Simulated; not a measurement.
# Mn3AlN (Pm-3m): equation of state

How stiff is Mn3AlN in PBE, and what volume does it want? The cell is scaled to several volumes.

Everything below comes from runs of the program. Logs are shortened: lines on timing, memory, paths and dates and some standing lists are left out, and cuts for length are marked.

## (1) Starting point

Symmetry: Pm-3m, No. 221, cubic system. Conventional cell: a = 3.770 Å, b = 3.770 Å, c = 3.770 Å, α = 90.00°, β = 90.00°, γ = 90.00°. Mn (site symmetry 4/mmm) is surrounded by 2 N at 1.88 Å. Al (site symmetry m-3m) is surrounded by 12 Mn at 2.67 Å. N (site symmetry m-3m) is surrounded by 6 Mn at 1.88 Å.

The cell comes from a database or a generator and needn't be the stable form of this composition.

## (2) Single point, PBE, collinear spin, ferromagnetic start, 10.07 Å³/atom (volume scaled by 0.94)

Input file input.yaml:

```yaml
crystal:
  lattice:
    - [3.6926869789, 0.0, 0.0]
    - [0.0, 3.6926869789, 0.0]
    - [0.0, 0.0, 3.6926869789]
  atoms:
    - { symbol: Mn, position: [0.0, 0.0, 0.5], spin: 4.0 }
    - { symbol: Mn, position: [0.0, 0.5, 0.0], spin: 4.0 }
    - { symbol: Mn, position: [0.5, 0.0, 0.0], spin: 4.0 }
    - { symbol: Al, position: [0.5, 0.5, 0.5] }
    - { symbol: "N", position: [0.0, 0.0, 0.0] }
hamiltonian:
  xc: pbe
  pseudopotentials: { kind: paw }
magnetization:
  spin_polarized: true
kpoints:
  mp_grid: { grid: [7, 7, 7] }
scf:
  occupations: { method: fermi_dirac, width: 0.05 }
output:
  forces: true
  stress: true
  eigenvalues: true
```

Potentials or basis: built-in PAW.

Launch:

```
> dft run input.yaml --threads 2 --pin off --max-ram 5120MiB --backend cpu --events-out ev --progress --plain --runs-dir out
```

Log:

```text
Warning: RAYON_NUM_THREADS=2 ignored (pool sized by the plan → 2); use --threads N
Engine: dft, x86_64-unknown-linux-gnu
Pseudopotentials: kind: paw
Pseudopotential: Mn, paw, valence charge 15, recommended cutoff 420 eV (normal), Mn.paw
Pseudopotential: Al, paw, valence charge 3, recommended cutoff 420 eV (normal), Al.paw
Pseudopotential: N, paw, valence charge 5, recommended cutoff 420 eV (normal), N.paw
Functional definition: PBE
  parameter kappa = 0.804
  parameter beta = 0.06672455060314922
  exchange = pbe_x(kappa = kappa, mu = beta*pi^2/3)
  correlation = pbe_c(beta = beta)
Crystal: 5 atoms, lattice volume = 50.353 Å³
Basis set: ecut = 420 eV, 1021 PW (Γ), exchange–correlation on 50×50×50 points (8 copies of the dense FFT grid, shifted against one another)
Bands: 39, of which v1, the nominal top of the filled ones, is band 27 counted from 1 (26 counted from 0)
Symmetry: 48 space group operations
Space group: Pm-3m (ITA 221), of the structure as read, at distance tolerance 3.7e-5 Å
Magnetic group: BNS 221.92 (UNI 1594), of the structure as read, at distance tolerance 3.7e-5 Å
k-points: 20 of 343
Non-local potential: Mn, projectors of the file, l = 0: 3, l = 1: 2, l = 2: 3, l = 3: 1
Non-local potential: Al, projectors of the file, l = 0: 2, l = 1: 2, l = 2: 1
Non-local potential: N, projectors of the file, l = 0: 2, l = 1: 2, l = 2: 1
PAW form: soft (Blöchl's): semilocal exchange-correlation on the pseudo side does not see the compensation charge
PAW one-centre angular grid: Mn, 590 points (default); XC on 64 Gauss nodes
PAW one-centre angular grid: Al, 110 points (default); XC on 64 Gauss nodes
PAW one-centre angular grid: N, 110 points (default); XC on 64 Gauss nodes
Initial density: superposition of atomic densities (chi_scale 0.1, normalization cell, long waves kept (reshape's long-wave potential 0.01 eV rms))
Starting moments: Σ|m| = 12 μB on 3 of 5 sites
Initial wavefunctions: pseudopotential atomic-orbital guess
Functional: x = pbe(κ = 0.804, μ = 0.2195149727645171), c = pbe(β = 0.06672455060314922)
[... 15 lines left out ...]
SCF iter  11: F=—  HF=-12619.753467 eV  |F-HF|=—  |Δ(HF+E_count)|=   2.16e-7  Δρ=6.51e-5 (↑6.51e-5 ↓1.98e-5)  dr2=1.22e-6  dr2_m=7.53e-7  M=2.646 μB ∫|m|=2.943 μB  β_m=0.99  ethr=1.50e-8  ⟨swp⟩=1.9  Hψ=1752  notcnv=0  defer=107
SCF iter  12: F=—  HF=-12619.753467 eV  |F-HF|=—  |Δ(HF+E_count)|=   2.94e-7  Δρ=1.34e-5 (↑6.39e-6 ↓1.34e-5)  dr2=1.05e-7  dr2_m=1.84e-8  M=2.646 μB ∫|m|=2.943 μB  β_m=0.99  ethr=2.30e-9  ⟨swp⟩=2.8  Hψ=2642  notcnv=0  defer=107
SCF iter  13: F=—  HF=-12619.753467 eV  |F-HF|=—  |Δ(HF+E_count)|=   1.60e-8  Δρ=2.45e-6 (↑2.45e-6 ↓2.15e-6)  dr2=3.94e-9  dr2_m=1.73e-9  M=2.646 μB ∫|m|=2.942 μB  β_m=1.00  ethr=1.97e-10  ⟨swp⟩=2.5  Hψ=2265  notcnv=0  defer=107
SCF iter  14: F=-12619.753467 eV  HF=-12619.753467 eV  |F-HF|=9.82e-11  |Δ(HF+E_count)|=  7.19e-10  Δρ=4.22e-7 (↑4.22e-7 ↓2.92e-7)  dr2=1.65e-10  dr2_m=8.37e-12  M=2.646 μB ∫|m|=2.942 μB  ethr=7.43e-12  ⟨swp⟩=6.9  Hψ=5578  notcnv=0
SCF 1 converged in 14 iterations: F = -12619.753467 eV  dr2 = 1.65e-10
SCF converged after 14 iterations
Magnetization: 2.6456 μB (27.8228 up, 25.1772 down)
Absolute magnetization: 2.9423 μB (∫|ρ↑−ρ↓|, with the PAW one-centre terms)
Spin contamination: 0.0255 ħ² per cell (⟨S²⟩ above its minimum at these occupations)
Per-site moments (μB) at R_I (Å): [(0.7879583578502416, 0.761616689398125), (0.7879583578502419, 0.761616689398125), (0.7879583578502415, 0.761616689398125), (-0.053246951126909525, 1.0770886514765254), (-0.06119696082720647, 0.761616689398125)]
Free energy (F): -12619.753467 eV
Harris-Foulkes:  -12619.753467 eV  (|F-HF|=9.82e-11)
Internal energy: -12619.727209 eV  (E = F + TS)
E sigma→0 (E₀):  -12619.740338 eV
Entropy (-TS):   -0.026258 eV (-5.252 meV/atom)
Fermi energy:    17.440554 eV
--- Per-component energies (eV) ---
  E_band       = -546.059481
  E_kinetic    = 1093.822392
  E_local      = -6359.116563  (includes V_loc(G=0)·N_el)
  E_nonlocal   = 772.909763
  E_hartree    = 2706.751955
  E_xc         = -449.783006
  E_vxc        = -554.138021  (∫ρ·V_xc dr)
  E_paw        = -4491.077296  (= ΣΔE_a)
  E_vpaw       = -913.041601  (= ΣTr[D̂ρ^β])
  E_aug_tail   = 0.000066  (compensation charges beyond the density's cutoff)
  E_ewald      = -5893.234520
  E_smearing   = -0.026258  (= −TS)
  E_closure    = -0.000000  (closes the sum)
  Σ components = -12619.753467   (vs F -12619.753467, Δ=0.00e0)
--- Forces (eV/Å), atoms counted from 1 ---
  atom   1  Mn     0.00000000     0.00000000    -0.00000000
  atom   2  Mn     0.00000000    -0.00000000    -0.00000000
  atom   3  Mn     0.00000000    -0.00000000    -0.00000000
  atom   4  Al     0.00000000     0.00000000     0.00000000
  atom   5  N     -0.00000000     0.00000000    -0.00000000
  max |Σ_I F_I| component: 8.58e-29 eV/Å
--- Stress (GPa, compression-positive) ---
       15.004344       0.000000       0.000000
        0.000000      15.004344       0.000000
        0.000000       0.000000      15.004344
  P = ⅓ Tr σ = 15.0043 GPa (150.043 kbar)
--- Band table (eV; the first three rows and the last of 40) ---
  k-point 0 ↑: bands = ["-62.3658", "-62.2753", "-62.2753", "-31.3549", "-31.3549", "-31.3549", "-31.0051", "-31.0051", "-31.0051", "-30.9628", "-30.9628", "-30.9628", "-0.9198", "8.6652", "12.1337", "12.1337", "12.1337", "13.6418", "13.6418", "13.6418", "13.8777", "13.8777", "16.3657", "16.3657", "16.3657", "16.9277", "16.9277", "18.3027", "18.3027", "18.3027", "18.3610", "20.0168", "20.0168", "20.0168", "21.0927", "24.4424", "24.4424", "29.0406", "30.5315"]
  k-point 1 ↑: bands = ["-62.3618", "-62.2792", "-62.2752", "-31.3473", "-31.3473", "-31.3423", "-31.0080", "-31.0080", "-31.0060", "-30.9785", "-30.9675", "-30.9675", "-0.7953", "8.8059", "11.5157", "11.9317", "11.9317", "13.7110", "13.8023", "13.8076", "13.8076", "14.0587", "16.2758", "16.3473", "16.3473", "16.8622", "16.9313", "18.2292", "18.2425", "18.2425", "18.3031", "19.9260", "20.4146", "20.4146", "21.2485", "24.4001", "25.0583", "28.8725", "28.8725"]
  k-point 2 ↑: bands = ["-62.3510", "-62.2899", "-62.2752", "-31.3290", "-31.3290", "-31.3092", "-31.0186", "-31.0182", "-31.0182", "-31.0080", "-30.9759", "-30.9759", "-0.4935", "8.9719", "10.7216", "11.5938", "11.5938", "13.2835", "13.8868", "14.0169", "14.0169", "14.5420", "16.0532", "16.4051", "16.4051", "16.4638", "16.9259", "17.8653", "18.1241", "18.1241", "18.3038", "20.3128", "21.3009", "21.3952", "21.3952", "24.2845", "26.2792", "26.8896", "26.8896"]
  k-point 19 ↓: bands = ["-61.2985", "-61.2938", "-61.2938", "-30.9413", "-30.4159", "-30.4159", "-30.0314", "-30.0291", "-30.0291", "-29.7565", "-29.7565", "-29.7544", "1.1894", "8.7500", "8.7500", "8.7717", "11.6384", "14.6662", "14.9887", "14.9887", "15.9953", "15.9953", "16.2044", "16.3242", "16.3242", "16.4637", "18.3470", "18.3470", "18.9370", "19.0080", "19.0080", "20.9466", "20.9675", "20.9675", "22.1711", "25.9537", "26.6201", "26.6201", "29.3259"]
```

It took 6 s on 2 threads of Intel Xeon Platinum 8259CL at 2.50GHz (Skylake/Cascade Lake), shared host; peak memory 0.47 GiB.

Results:

| Item | Value |
| --- | --- |
| Free energy | -12619.7535 eV |
| Pressure | 15.0 GPa |
| Band gap on the k mesh | none (metal or under the smearing width) |
| Net moment | 2.65 μB per cell |
| Absolute moment | 2.94 μB per cell |
| Site moments | Mn +0.79; Al -0.05; N -0.06 μB |

Caveat: only a ferromagnetic start was run, and an antiferromagnetic order may lie lower in energy.

## (3) Single point, PBE, collinear spin, ferromagnetic start, 10.28 Å³/atom (volume scaled by 0.96)

Changes to input.yaml since step 2:

```diff
@@ -2,5 +2,5 @@
   lattice:
-    - [3.6926869789, 0.0, 0.0]
-    - [0.0, 3.6926869789, 0.0]
-    - [0.0, 0.0, 3.6926869789]
+    - [3.7186926736, 0.0, 0.0]
+    - [0.0, 3.7186926736, 0.0]
+    - [0.0, 0.0, 3.7186926736]
   atoms:
```

Potentials or basis: built-in PAW.

Launch:

```
> dft run input.yaml --threads 2 --pin off --max-ram 5120MiB --backend cpu --events-out ev --progress --plain --runs-dir out
```

Wall time 5.3 s (2 threads of Intel Xeon Platinum 8259CL at 2.50GHz (Skylake/Cascade Lake), shared host); peak memory 0.47 GiB.

It converged, with:

```yaml
Free_energy: -12619.8335 eV
Pressure: 9.0 GPa
Band_gap_on_the_k_mesh: none (metal or under the smearing width)
Net_moment: 2.75 μB per cell
Absolute_moment: 3.08 μB per cell
Site_moments: Mn +0.83; Al -0.06; N -0.07 μB
```

Caveat: only a ferromagnetic start was run, and an antiferromagnetic order may lie lower in energy.

## (4) Single point, PBE, collinear spin, ferromagnetic start, 10.50 Å³/atom (volume scaled by 0.98)

Changes to input.yaml since step 3:

```diff
@@ -2,5 +2,5 @@
   lattice:
-    - [3.7186926736, 0.0, 0.0]
-    - [0.0, 3.7186926736, 0.0]
-    - [0.0, 0.0, 3.7186926736]
+    - [3.7443396404, 0.0, 0.0]
+    - [0.0, 3.7443396404, 0.0]
+    - [0.0, 0.0, 3.7443396404]
   atoms:
@@ -24 +24,5 @@
   eigenvalues: true
+  write_density: true
+  write_potential: true
+  elf: true
+  volumetric_format: npy
```

Launch:

```
> dft run input.yaml --threads 2 --pin off --max-ram 5120MiB --backend cpu --events-out ev --progress --plain --runs-dir out
```

Wall time 5.9 s (2 threads of Intel Xeon Platinum 8259CL at 2.50GHz (Skylake/Cascade Lake), shared host); peak memory 0.47 GiB.

The run converged. Its results:

| Property | Result |
| --- | --- |
| Free energy | -12619.8752 eV |
| Pressure | 3.6 GPa |
| Band gap on the k mesh | none (metal or under the smearing width) |
| Net moment | 2.84 μB per cell |
| Absolute moment | 3.20 μB per cell |
| Site moments | Mn +0.86; Al -0.06; N -0.07 μB |

Caveat: only a ferromagnetic start was run, and an antiferromagnetic order may lie lower in energy.

## (5) Single point, PBE, collinear spin, ferromagnetic start, 10.71 Å³/atom

Changes to input.yaml since step 4:

```diff
@@ -2,5 +2,5 @@
   lattice:
-    - [3.7443396404, 0.0, 0.0]
-    - [0.0, 3.7443396404, 0.0]
-    - [0.0, 0.0, 3.7443396404]
+    - [3.76964, 0.0, 0.0]
+    - [0.0, 3.76964, 0.0]
+    - [0.0, 0.0, 3.76964]
   atoms:
@@ -24,5 +24 @@
   eigenvalues: true
-  write_density: true
-  write_potential: true
-  elf: true
-  volumetric_format: npy
```

Launch:

```
> dft run input.yaml --threads 2 --pin off --max-ram 5120MiB --backend cpu --events-out ev --progress --plain --runs-dir out
```

Wall time 5.6 s (2 threads of Intel Xeon Platinum 8259CL at 2.50GHz (Skylake/Cascade Lake), shared host); peak memory 0.47 GiB.

The run converged. Its results:

```
Free energy            : -12619.8828 eV
Pressure               : -1.2 GPa
Band gap on the k mesh : none (metal or under the smearing width)
Net moment             : 2.92 μB per cell
Absolute moment        : 3.30 μB per cell
Site moments           : Mn +0.89; Al -0.07; N -0.07 μB
```

Caveat: only a ferromagnetic start was run, and an antiferromagnetic order may lie lower in energy.

## (6) Single point, PBE, collinear spin, ferromagnetic start, 10.93 Å³/atom (volume scaled by 1.02)

Changes to input.yaml since step 5:

```diff
@@ -2,5 +2,5 @@
   lattice:
-    - [3.76964, 0.0, 0.0]
-    - [0.0, 3.76964, 0.0]
-    - [0.0, 0.0, 3.76964]
+    - [3.7946052309, 0.0, 0.0]
+    - [0.0, 3.7946052309, 0.0]
+    - [0.0, 0.0, 3.7946052309]
   atoms:
```

Potentials or basis: built-in PAW.

Launch:

```
> dft run input.yaml --threads 2 --pin off --max-ram 5120MiB --backend cpu --events-out ev --progress --plain --runs-dir out
```

Run time: 5.9 s. Hardware: 2 threads of Intel Xeon Platinum 8259CL at 2.50GHz (Skylake/Cascade Lake), shared host; peak memory 0.48 GiB.

The run converged. Its results:

| Item | Value |
| --- | --- |
| Free energy | -12619.8597 eV |
| Pressure | -5.6 GPa |
| Band gap on the k mesh | none (metal or under the smearing width) |
| Net moment | 2.99 μB per cell |
| Absolute moment | 3.39 μB per cell |
| Site moments | Mn +0.92; Al -0.07; N -0.08 μB |

Caveat: only a ferromagnetic start was run, and an antiferromagnetic order may lie lower in energy.

## (7) Single point, PBE, collinear spin, ferromagnetic start, 11.14 Å³/atom (volume scaled by 1.04)

Changes to input.yaml since step 6:

```diff
@@ -2,5 +2,5 @@
   lattice:
-    - [3.7946052309, 0.0, 0.0]
-    - [0.0, 3.7946052309, 0.0]
-    - [0.0, 0.0, 3.7946052309]
+    - [3.819246215, 0.0, 0.0]
+    - [0.0, 3.819246215, 0.0]
+    - [0.0, 0.0, 3.819246215]
   atoms:
```

Potentials or basis: built-in PAW.

Launch:

```
> dft run input.yaml --threads 2 --pin off --max-ram 5120MiB --backend cpu --events-out ev --progress --plain --runs-dir out
```

Log:

```text
Warning: RAYON_NUM_THREADS=2 ignored (pool sized by the plan → 2); use --threads N
Engine: dft, x86_64-unknown-linux-gnu
Pseudopotentials: kind: paw
Pseudopotential: Mn, paw, valence charge 15, recommended cutoff 420 eV (normal), Mn.paw
Pseudopotential: Al, paw, valence charge 3, recommended cutoff 420 eV (normal), Al.paw
Pseudopotential: N, paw, valence charge 5, recommended cutoff 420 eV (normal), N.paw
Functional definition: PBE
  parameter kappa = 0.804
  parameter beta = 0.06672455060314922
  exchange = pbe_x(kappa = kappa, mu = beta*pi^2/3)
  correlation = pbe_c(beta = beta)
Crystal: 5 atoms, lattice volume = 55.710 Å³
Basis set: ecut = 420 eV, 1045 PW (Γ), exchange–correlation on 54×54×54 points (8 copies of the dense FFT grid, shifted against one another)
Bands: 39, of which v1, the nominal top of the filled ones, is band 27 counted from 1 (26 counted from 0)
Symmetry: 48 space group operations
[... 53 lines left out ...]
  E_vpaw       = -915.162960  (= ΣTr[D̂ρ^β])
  E_aug_tail   = 0.000068  (compensation charges beyond the density's cutoff)
  E_ewald      = -5697.949058
  E_smearing   = -0.029273  (= −TS)
  E_closure    = 0.000000  (closes the sum)
  Σ components = -12619.809006   (vs F -12619.809006, Δ=0.00e0)
--- Forces (eV/Å), atoms counted from 1 ---
  atom   1  Mn     0.00000000    -0.00000000    -0.00000000
  atom   2  Mn     0.00000000    -0.00000000    -0.00000000
  atom   3  Mn     0.00000000    -0.00000000    -0.00000000
  atom   4  Al     0.00000000    -0.00000000    -0.00000000
  atom   5  N     -0.00000000     0.00000000    -0.00000000
  max |Σ_I F_I| component: 8.26e-29 eV/Å
--- Stress (GPa, compression-positive) ---
       -9.469224       0.000000       0.000000
        0.000000      -9.469224       0.000000
        0.000000       0.000000      -9.469224
  P = ⅓ Tr σ = -9.4692 GPa (-94.692 kbar)
--- Band table (eV; the first three rows and the last of 40) ---
  k-point 0 ↑: bands = ["-64.3442", "-64.2866", "-64.2866", "-33.2573", "-33.2573", "-33.2573", "-33.0124", "-33.0124", "-33.0124", "-32.9826", "-32.9826", "-32.9826", "-2.0785", "7.2702", "10.4848", "10.4848", "10.4848", "12.1072", "12.1072", "12.1072", "12.2896", "12.2896", "14.4142", "14.4142", "14.4142", "14.8977", "14.8977", "16.0935", "16.0935", "16.0935", "16.1213", "17.8682", "17.8682", "17.8682", "18.3183", "21.7815", "21.7815", "25.3932", "27.6365"]
  k-point 1 ↑: bands = ["-64.3417", "-64.2892", "-64.2867", "-33.2521", "-33.2521", "-33.2485", "-33.0144", "-33.0144", "-33.0129", "-32.9933", "-32.9859", "-32.9859", "-1.9768", "7.3870", "9.9474", "10.3260", "10.3260", "12.1677", "12.2141", "12.2324", "12.2324", "12.4497", "14.3392", "14.3999", "14.3999", "14.8474", "14.9006", "16.0106", "16.0472", "16.0472", "16.0937", "17.6635", "18.2161", "18.2161", "18.4879", "21.7702", "22.4009", "25.9868", "26.1199"]
  k-point 2 ↑: bands = ["-64.3348", "-64.2960", "-64.2866", "-33.2395", "-33.2395", "-33.2254", "-33.0211", "-33.0211", "-33.0205", "-33.0141", "-32.9918", "-32.9918", "-1.7325", "7.5066", "9.2879", "10.0463", "10.0463", "11.7092", "12.3215", "12.3951", "12.3951", "12.8768", "14.1529", "14.4540", "14.4540", "14.5009", "14.8957", "15.7041", "15.9533", "15.9533", "16.0943", "17.8885", "18.5592", "19.0805", "19.0805", "21.7396", "23.5646", "24.2790", "24.2790"]
  k-point 19 ↓: bands = ["-63.1208", "-63.1178", "-63.1178", "-32.6124", "-32.2511", "-32.2511", "-31.8010", "-31.7995", "-31.7995", "-31.6080", "-31.6080", "-31.6066", "-0.4467", "7.5548", "7.5548", "7.5600", "10.0944", "12.9686", "13.2263", "13.2263", "14.2897", "14.2897", "14.4586", "14.6462", "14.6462", "14.7691", "16.4509", "16.4509", "16.9111", "16.9716", "16.9716", "18.5947", "18.6138", "18.6138", "19.5894", "23.1817", "23.8401", "23.8401", "26.4315"]
```

It took 6 s on 2 threads of Intel Xeon Platinum 8259CL at 2.50GHz (Skylake/Cascade Lake), shared host; peak memory 0.48 GiB.

What came out:

| Property | Result |
| --- | --- |
| Free energy | -12619.8090 eV |
| Pressure | -9.5 GPa |
| Band gap on the k mesh | none (metal or under the smearing width) |
| Net moment | 3.06 μB per cell |
| Absolute moment | 3.50 μB per cell |
| Site moments | Mn +0.94; Al -0.08; N -0.08 μB |

Caveat: only a ferromagnetic start was run, and an antiferromagnetic order may lie lower in energy.

## (8) Single point, PBE, collinear spin, ferromagnetic start, 11.36 Å³/atom (volume scaled by 1.06)

Changes to input.yaml since step 7:

```diff
@@ -2,5 +2,5 @@
   lattice:
-    - [3.819246215, 0.0, 0.0]
-    - [0.0, 3.819246215, 0.0]
-    - [0.0, 0.0, 3.819246215]
+    - [3.8435732799, 0.0, 0.0]
+    - [0.0, 3.8435732799, 0.0]
+    - [0.0, 0.0, 3.8435732799]
   atoms:
```

Launch:

```
> dft run input.yaml --threads 2 --pin off --max-ram 5120MiB --backend cpu --events-out ev --progress --plain --runs-dir out
```

Run time: 6.2 s. Hardware: 2 threads of Intel Xeon Platinum 8259CL at 2.50GHz (Skylake/Cascade Lake), shared host; peak memory 0.48 GiB.

The run converged. Its results:

- Free energy: -12619.7341 eV
- Pressure: -12.9 GPa
- Band gap on the k mesh: none (metal or under the smearing width)
- Net moment: 3.16 μB per cell
- Absolute moment: 3.63 μB per cell
- Site moments: Mn +0.98; Al -0.08; N -0.09 μB

Caveat: only a ferromagnetic start was run, and an antiferromagnetic order may lie lower in energy.

## (9) Equation of state, PBE, collinear spin, ferromagnetic start

Potentials or basis: built-in PAW.

This step only gathers the single runs of the series.

Results:

- Equilibrium volume: 10.66 Å³/atom
- Bulk modulus: 234 GPa
- Pressure derivative of the bulk modulus: 4.5

Energy against volume, from the lowest point:
| volume (Å³/atom) | energy (meV/atom) |
| --- | --- |
| 10.071 | 25.86 |
| 10.285 | 9.86 |
| 10.499 | 1.51 |
| 10.713 | 0.00 |
| 10.928 | 4.62 |
| 11.142 | 14.75 |
| 11.356 | 29.74 |
